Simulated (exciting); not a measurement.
# AlIr (Pm-3m) in exciting: equation of state

Aim: energy against volume of AlIr in PBEsol, for its equilibrium volume and stiffness.

Everything below comes from runs of exciting sodium. Logs are shortened: lines on timing, memory, paths and dates and some standing lists are left out, and cuts for length are marked.

### 1 The crystal as given

It takes space group Pm-3m (No. 221, cubic). Conventional cell: a = 2.995 Å, b = 2.995 Å, c = 2.995 Å, α = 90.00°, β = 90.00°, γ = 90.00°. Around Ir (site symmetry m-3m) lie 8 Al at 2.59 Å. Al (site symmetry m-3m) has 8 Ir at 2.59 Å as nearest neighbours.

The cell comes from a database or a generator and needn't be the stable form of this composition.

### 2 Equation of state, PBEsol, 12.62 Å³/atom (volume scaled by 0.94)

Contents of input.xml:

```xml
<input>
  <title>AlIr</title>
  <structure speciespath="./" tshift="false">
    <crystal scale="1">
      <basevect>5.543368596305 0.000000000000 0.000000000000</basevect>
      <basevect>0.000000000000 5.543368596305 0.000000000000</basevect>
      <basevect>0.000000000000 0.000000000000 5.543368596305</basevect>
    </crystal>
    <species speciesfile="Ir.xml" rmt="2.3">
      <atom coord="0.500000000000 0.500000000000 0.500000000000"/>
    </species>
    <species speciesfile="Al.xml" rmt="2">
      <atom coord="0.000000000000 0.000000000000 0.000000000000"/>
    </species>
  </structure>
  <groundstate do="fromscratch" ngridk="9 9 9" rgkmax="7.8" gmaxvr="14" lmaxapw="10" lmaxmat="10" lmaxvr="8" xctype="GGA_PBE_SOL" stype="Fermi Dirac" swidth="0.00183747" nempty="14" ValenceRelativity="iora*" epsengy="1e-05" epspot="1e-05" maxscl="60" outputlevel="normal"/>
</input>
```

Potentials or basis: all-electron LAPW+lo, shipped species files, valence relativity iora*.

On the command line:

```bash
$ OMP_NUM_THREADS=1 exciting_smp
```

INFO.OUT:

```text
================================================================================
EXCITING SODIUM started
[... 10 lines left out ...]

 Lattice vectors (cartesian) :
      5.5433685963      0.0000000000      0.0000000000
      0.0000000000      5.5433685963      0.0000000000
      0.0000000000      0.0000000000      5.5433685963

 Reciprocal lattice vectors (cartesian) :
      1.1334597723      0.0000000000      0.0000000000
      0.0000000000      1.1334597723      0.0000000000
      0.0000000000      0.0000000000      1.1334597723

 Unit cell volume                           :     170.3418154638
 Brillouin zone volume                      :       1.4561909697

 Species :    1 (Ir)
     parameters loaded from                 :    Ir.xml
     name                                   :    iridium
     nuclear charge                         :     -77.00000000
     electronic charge                      :      77.00000000
     atomic mass                            :  350390.15590000
     muffin-tin radius                      :       2.30000000
     # of radial points in muffin-tin       :     450

     atomic positions (lattice) :
       1 :   0.50000000  0.50000000  0.50000000

 Species :    2 (Al)
     parameters loaded from                 :    Al.xml
     name                                   :    aluminium
     nuclear charge                         :     -13.00000000
     electronic charge                      :      13.00000000
     atomic mass                            :   49184.33493000
     muffin-tin radius                      :       2.00000000
     # of radial points in muffin-tin       :     300

     atomic positions (lattice) :
       1 :   0.00000000  0.00000000  0.00000000

 Total number of atoms per unit cell        :       2

 Spin treatment                             :    spin-unpolarised

 Number of Bravais lattice symmetries       :      48
 Number of crystal symmetries               :      48

 k-point grid                               :       9    9    9
 Total number of k-points                   :      35
 k-point set is reduced with crystal symmetries

 R^MT_min * |G+k|_max (rgkmax)              :       7.80000000
 Species with R^MT_min                      :       2 (Al)
 Maximum |G+k| for APW functions            :       3.90000000
 Maximum |G| for potential and density      :      14.00000000

 G-vector grid sizes                        :      25    25    25
 Total number of G-vectors                  :    7881

 Maximum angular momentum used for
     APW functions                          :      10
     computing H and O matrix elements      :      10
     potential and density                  :       8
     inner part of muffin-tin               :       2

 Total nuclear charge                       :     -90.00000000
 Total electronic charge                    :      90.00000000
 Total core charge                          :      52.00000000
 Total valence charge                       :      38.00000000

 Number of empty states                     :      14
 Total number of valence states             :      34

 Maximum Hamiltonian size                   :     210
 Maximum number of plane-waves              :     177
 Total number of local-orbitals             :      33

 Exchange-correlation type                  :      22
     PBEsol, Phys. Rev. Lett. 100, 136406 (2008)
     Generalised gradient approximation (GGA)

 Smearing scheme                            :    Fermi-Dirac
 Smearing width                             :       0.00183747

 Using multisecant Broyden potential mixing
[... 6 lines left out ...]
* Groundstate module started                                                   *
********************************************************************************
 Output level for this task is set to normal

++++++++++++++++++++++++++++++++++++++++++++++++++++++++++++++++++++++++++++++++
[... 5 lines left out ...]
+ SCF iteration number :    1                                                  +
++++++++++++++++++++++++++++++++++++++++++++++++++++++++++++++++++++++++++++++++
 Total energy                               :    -18083.23102644
 _______________________________________________________________
 Fermi energy                               :         0.54127405
 Kinetic energy                             :     20597.00765984
 Coulomb energy                             :    -38318.01138133
 Exchange energy                            :      -356.32694377
 Correlation energy                         :        -5.90036117

 DOS at Fermi energy (states/Ha/cell)       :         6.74067348

 Electron charges :
     core                                   :        52.00000000
     core leakage                           :         0.00467464
     valence                                :        38.00000000
     interstitial                           :         4.13739631
     charge in muffin-tin spheres :
                  atom     1    Ir          :        74.83683356
                  atom     2    Al          :        11.02577013
     total charge in muffin-tins            :        85.86260369
     total charge                           :        90.00000000

++++++++++++++++++++++++++++++++++++++++++++++++++++++++++++++++++++++++++++++++
+ SCF iteration number :    2                                                  +
++++++++++++++++++++++++++++++++++++++++++++++++++++++++++++++++++++++++++++++++
 Total energy                               :    -18092.05200847
 _______________________________________________________________
 Fermi energy                               :         0.53131290
 Kinetic energy                             :     20592.12036627
 Coulomb energy                             :    -38321.78218302
 Exchange energy                            :      -356.48859865
 Correlation energy                         :        -5.90159306

 DOS at Fermi energy (states/Ha/cell)       :         7.38421799

 Electron charges :
     core                                   :        52.00000000
     core leakage                           :         0.00458407
     valence                                :        38.00000000
     interstitial                           :         4.08277710
     charge in muffin-tin spheres :
                  atom     1    Ir          :        74.90098012
                  atom     2    Al          :        11.01624277
     total charge in muffin-tins            :        85.91722290
     total charge                           :        90.00000000

 RMS change in effective potential (target) :  0.842731E-01  ( 0.100000E-04)
 Absolute change in total energy   (target) :   8.82098      ( 0.100000E-04)
 Charge distance                   (target) :  0.174175E-02  ( 0.100000E-04)

++++++++++++++++++++++++++++++++++++++++++++++++++++++++++++++++++++++++++++++++
+ SCF iteration number :    3                                                  +
++++++++++++++++++++++++++++++++++++++++++++++++++++++++++++++++++++++++++++++++
 Total energy                               :    -18093.97088280
 _______________________________________________________________
 Fermi energy                               :         0.52789127
 Kinetic energy                             :     20590.92906674
 Coulomb energy                             :    -38322.47688837
 Exchange energy                            :      -356.52116103
 Correlation energy                         :        -5.90190015

 DOS at Fermi energy (states/Ha/cell)       :         7.89738621

 Electron charges :
     core                                   :        52.00000000
     core leakage                           :         0.00454365
     valence                                :        38.00000000
     interstitial                           :         4.07354955
     charge in muffin-tin spheres :
                  atom     1    Ir          :        74.90372650
                  atom     2    Al          :        11.02272395
     total charge in muffin-tins            :        85.92645045
     total charge                           :        90.00000000
[... 352 lines left out ...]
 DOS at Fermi energy (states/Ha/cell)       :         8.72056571

 Electron charges :
     core                                   :        52.00000000
     core leakage                           :         0.00448084
     valence                                :        38.00000000
     interstitial                           :         4.06749449
     charge in muffin-tin spheres :
                  atom     1    Ir          :        74.89283836
                  atom     2    Al          :        11.03966715
     total charge in muffin-tins            :        85.93250551
     total charge                           :        90.00000000

 RMS change in effective potential (target) :  0.148255E-08  ( 0.100000E-04)
 Absolute change in total energy   (target) :  0.791137E-06  ( 0.100000E-04)
 Charge distance                   (target) :  0.417842E-09  ( 0.100000E-04)

++++++++++++++++++++++++++++++++++++++++++++++++++++++++++++++++++++++++++++++++
+ SCF iteration number :   17                                                  +
++++++++++++++++++++++++++++++++++++++++++++++++++++++++++++++++++++++++++++++++
 Total energy                               :    -18095.51158242
 _______________________________________________________________
 Fermi energy                               :         0.52019474
 Kinetic energy                             :     20589.48366061
 Coulomb energy                             :    -38322.56120149
 Exchange energy                            :      -356.53192321
 Correlation energy                         :        -5.90211834

 DOS at Fermi energy (states/Ha/cell)       :         8.72056566

 Electron charges :
     core                                   :        52.00000000
     core leakage                           :         0.00448084
     valence                                :        38.00000000
     interstitial                           :         4.06749449
     charge in muffin-tin spheres :
                  atom     1    Ir          :        74.89283836
                  atom     2    Al          :        11.03966714
     total charge in muffin-tins            :        85.93250551
     total charge                           :        90.00000000

 RMS change in effective potential (target) :  0.559959E-09  ( 0.100000E-04)
 Absolute change in total energy   (target) :  0.187050E-06  ( 0.100000E-04)
 Charge distance                   (target) :  0.579074E-10  ( 0.100000E-04)

++++++++++++++++++++++++++++++++++++++++++++++++++++++++++++++++++++++++++++++++
| Convergency criteria checked for the last 2 iterations                       +
| Convergence targets achieved. Performing final SCF iteration                 +
++++++++++++++++++++++++++++++++++++++++++++++++++++++++++++++++++++++++++++++++
 Total energy                               :    -18095.51158242
 _______________________________________________________________
 Fermi energy                               :         0.52019474
 Kinetic energy                             :     20589.48366059
 Coulomb energy                             :    -38322.56120147
 Exchange energy                            :      -356.53192321
 Correlation energy                         :        -5.90211834

 DOS at Fermi energy (states/Ha/cell)       :         8.72056567

 Electron charges :
     core                                   :        52.00000000
     core leakage                           :         0.00448084
     valence                                :        38.00000000
     interstitial                           :         4.06749449
     charge in muffin-tin spheres :
                  atom     1    Ir          :        74.89283836
                  atom     2    Al          :        11.03966714
     total charge in muffin-tins            :        85.93250551
     total charge                           :        90.00000000

++++++++++++++++++++++++++++++++++++++++++++++++++++++++++++++++++++++++++++++++
[... 7 lines left out ...]

--------------------------------------------------------------------------------
- CAUTION! Warnings have been written in file WARNING.OUT !                    -
--------------------------------------------------------------------------------
================================================================================
| EXCITING SODIUM stopped                                                      =
================================================================================
```

Run time: 1.7 min. Hardware: 1 thread of Intel Xeon at 2.50GHz (Skylake/Cascade Lake), shared host; peak memory 0.13 GiB.

What came out:

* Free energy: -492403.9577 eV
* Band gap on the k mesh: none (metal or under the smearing width)
* All electrons inside the program's atomic spheres: Ir 74.89; Al 11.04 (radii Ir 2.3, Al 2.0 bohr)

Caveat: the log's total energy holds no entropy term; the free energy is that total less TS from the occupations.

### 3 Equation of state, PBEsol, 12.89 Å³/atom (volume scaled by 0.96)

Changes to input.xml since step 2:

```diff
@@ -4,5 +4,5 @@
     <crystal scale="1">
-      <basevect>5.543368596305 0.000000000000 0.000000000000</basevect>
-      <basevect>0.000000000000 5.543368596305 0.000000000000</basevect>
-      <basevect>0.000000000000 0.000000000000 5.543368596305</basevect>
+      <basevect>5.582407689589 0.000000000000 0.000000000000</basevect>
+      <basevect>0.000000000000 5.582407689589 0.000000000000</basevect>
+      <basevect>0.000000000000 0.000000000000 5.582407689589</basevect>
     </crystal>
```

Potentials or basis: all-electron LAPW+lo, shipped species files, valence relativity iora*.

On the command line:

```bash
$ OMP_NUM_THREADS=1 exciting_smp
```

It took 99 s on 1 thread of Intel Xeon at 2.50GHz (Skylake/Cascade Lake), shared host; peak memory 0.13 GiB.

Results (log left out):

```yaml
Free_energy: -492404.0003 eV
Band_gap_on_the_k_mesh: none (metal or under the smearing width)
All_electrons_inside_the_program's_atomic_spheres: Ir 74.86; Al 11.01 (radii Ir 2.3, Al 2.0 bohr)
```

Caveat: the log's total energy holds no entropy term; the free energy is that total less TS from the occupations.

(Continued in part 2 of 2.)
